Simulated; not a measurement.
**AgPt3 under changes of volume**

One of the cells (14.830 Å³/atom); the others are scaled copies at fixed shape and fractional positions:

```
Pt Ag
1.0
     3.90000    0.00000    0.00000
     0.00000    3.90000    0.00000
     0.00000    0.00000    3.90000
Pt Ag
3 1
Direct
  0.50000 0.50000 0.00000
  0.50000 0.00000 0.50000
  0.00000 0.50000 0.50000
  0.00000 0.00000 0.00000
```

* Program: an electronic-structure code
* Functional: PBEsol
* Potentials or basis: built-in PAW
* Cutoff: 420 eV (not typed: the program's choice for these potentials)
* k mesh: 7 × 7 × 7
* Occupations: fermi-dirac, width 0.05 eV
* Spin: no spin polarisation

```tsv
volume (Å³/atom)	energy over the lowest point (meV/atom)	pressure (GPa)
13.940	?	?
14.237	61.81	20.8
14.533	29.88	14.0
14.830	9.82	7.9
15.126	0.28	2.6
15.423	0.00	-2.1
15.720	7.90	-6.2
```

Task: What does the run at 13.940 Å³/atom give?

Result: Energy over the lowest point 107.19 meV/atom; pressure 28.5 GPa.

Worked out: A Birch-Murnaghan fit of order 3 (a polynomial in V^(-2/3)) to the other rows has its minimum at 15.28 Å³/atom with B0 = V·E''(V) = 241 GPa and B' = 5.5. It gives 107.39 meV/atom at 13.940 Å³/atom, against the run's 107.19, and -dE/dV = 28.6 GPa, against 28.5.

Energies are extrapolated to zero smearing.

Caveats: the PAW data sets come from PBE, with cores solved anew for the run's functional, which leaves a small shift of forces and pressure.

Timing: 7 timed runs behind this (PBEsol single point; inputs of 4 atoms) took 1.7 to 2.3 s of wall time each (median 1.8 s), on one thread of Intel Xeon at 2.3 GHz. Launch command: `dft run input.yaml --threads 1 --pin off --max-ram 3584MiB --backend cpu --events-out ev --progress --plain --runs-dir out`. The hosts were shared, so the times are rough. The program was a development build.
